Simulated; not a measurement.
Cell and atoms are relaxed with the symmetry kept. Start:

```yaml
crystal:
  lattice:
    - [4.00215, 0.00000, 0.00000]
    - [-2.00107, 3.46596, 0.00000]
    - [0.00000, 0.00000, 6.87855]
  atoms:
    - { symbol: Li, position: [0.00000, 0.00000, 0.50000] }
    - { symbol: Ti, position: [0.00000, 0.00000, 0.00000] }
    - { symbol: Te, position: [0.33333, 0.66667, 0.23864] }
    - { symbol: Te, position: [0.66667, 0.33333, 0.76136] }
```

Computed with DFT PBE, scalar-relativistic, plane waves, PAW.

Plane waves to 420 eV, a k mesh through Γ of 12×12×6 on the computed 4-atom cell and Gaussian smearing (0.10 eV); collinear spin from starting moments 0 0.84 0 0 μB.

Q: What does it relax to?

A: The volume decreases by 0.23 Å³/atom to 23.62 Å³/atom, and the energy falls by 0.5 meV/atom. The cell ends with a moment of 0.86 μB (only this magnetic start was tried). Final structure:
```xyz
4
Lattice="3.9738 0.0000 0.0000 -1.9869 3.4414 0.0000 0.0000 0.0000 6.9088" Properties=species:S:1:pos:R:3 pbc="T T T"
Li    0.0000    0.0000    3.4544
Ti    0.0000    0.0000    0.0000
Te    0.0000    2.2943    1.6554
Te    1.9869    1.1471    5.2534
```

Spin-orbit coupling is left out, which matters for the bands of heavy elements.

Timing: the PBE cell relaxation behind this (4 atoms in its input) took 3 min on one thread (processor not recorded). Command: `dft run input.yaml --threads 1 --pin off --max-ram 2560MiB --backend cpu --events-out ev --progress --plain --runs-dir out`. The program was a development build.
